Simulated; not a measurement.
c-C4F8 on a (001) slab of SnSe$_{2}$ (P-3m1 (No. 164)), 3 planes, outer planes Se (top) and Se (bottom), 1 a cell of 51.1 Å², relaxed and still whole (its atoms last):

```
CELL_PARAMETERS angstrom
7.67810 0.00000 0.00000
-3.83905 6.64943 0.00000
0.00000 0.00000 23.49090
ATOMIC_POSITIONS crystal
Se 0.33333 0.16667 0.34056
Se 0.33333 0.66667 0.34056
Se 0.83333 0.16667 0.34056
Se 0.83333 0.66667 0.34056
Sn 0.00009 0.99993 0.40846
Sn 0.99995 0.49988 0.40840
Sn 0.49990 0.99993 0.40846
Sn 0.50016 0.50027 0.40848
Se 0.16680 0.33327 0.47625
Se 0.16630 0.83250 0.47636
Se 0.66651 0.33325 0.47627
Se 0.66717 0.83416 0.47637
F 0.55554 0.65148 0.69819
C 0.48577 0.50421 0.65915
F 0.52346 0.58403 0.60632
C 0.25914 0.33189 0.66648
F 0.18891 0.33024 0.71926
F 0.12935 0.32673 0.62737
C 0.32746 0.16967 0.65956
F 0.28875 0.08810 0.60694
F 0.25846 0.02370 0.69899
C 0.55423 0.34224 0.66641
F 0.62554 0.34556 0.71915
F 0.68322 0.34619 0.62722
```

Level of theory: DFT PBE+D3(BJ), scalar-relativistic, plane waves, PAW. Cutoff 420 eV; k points 3×3×1 on the computed 24-atom cell (Γ-centred); Gaussian smearing, width 0.05 eV; no spin polarisation. The cell repeats along c with a dipole correction in the vacuum.

It binds with 0.24 eV a molecule against the clean slab and the free molecule (no zero-point or thermal terms); its shortest contact is F–Se 3.48 Å. Take first-order desorption with no barrier to adsorption, no reaction on the face and an assumed prefactor of 10^13 s⁻¹.

**Question.** How long does a molecule stay at 300 K?

**Answer.** τ = ν⁻¹·exp(E/k_BT) with k_BT = 0.0259 eV: E/k_BT = 9.3, so τ ≈ 1×10^-9 s. At about one hit a site a second (10⁻⁶ mbar) the coverage is near τ × 1 s⁻¹, so a layer needs roughly 9×10^2 mbar.

**Question.** Where does its peak lie in a desorption experiment heated at 2 K/s?

**Answer.** The peak obeys E/(k_B·T_p²) = (ν/β)·exp(−E/k_BT_p). Solving gives T_p ≈ 92 K (E/k_BT_p = 30.3). An error of 0.1 eV in E moves it by about 38 K, and larger molecules have larger prefactors, which lowers it.

**Question.** Is this physisorption or chemisorption?

**Answer.** The tightest contact, F–Se 3.48 Å, is 1.97 times the sum of covalent radii, and deformation and lateral interaction add up to -0.04 eV; under 0.01 e cross the plane between them. This is physisorption.

The clean reference is an ideal cut relaxed in this small cell. Real faces with dangling bonds reconstruct or are passivated, and a lower clean face would weaken the binding, shorten τ and lower T_p.

Wall time of the runs, where recorded: PBE+D3(BJ) cell relaxation (3 atoms), 3.5 s; PBE+D3(BJ) single point (3 runs, 12 to 24 atoms), 13 to 54 s each; PBE+D3(BJ) relaxation (5 runs, 12 to 24 atoms), 5.4 s to 20 min each. They ran on 4 threads of various AMD EPYC, Arm Neoverse and Intel Xeon processors. Launch command of the longest: `dft run input.yaml --threads 4 --pin off --max-ram 10240MiB --backend cpu --events-out ev --progress --plain --runs-dir out`. This isn't a like-for-like benchmark. The hosts were shared, and the program was a development build.
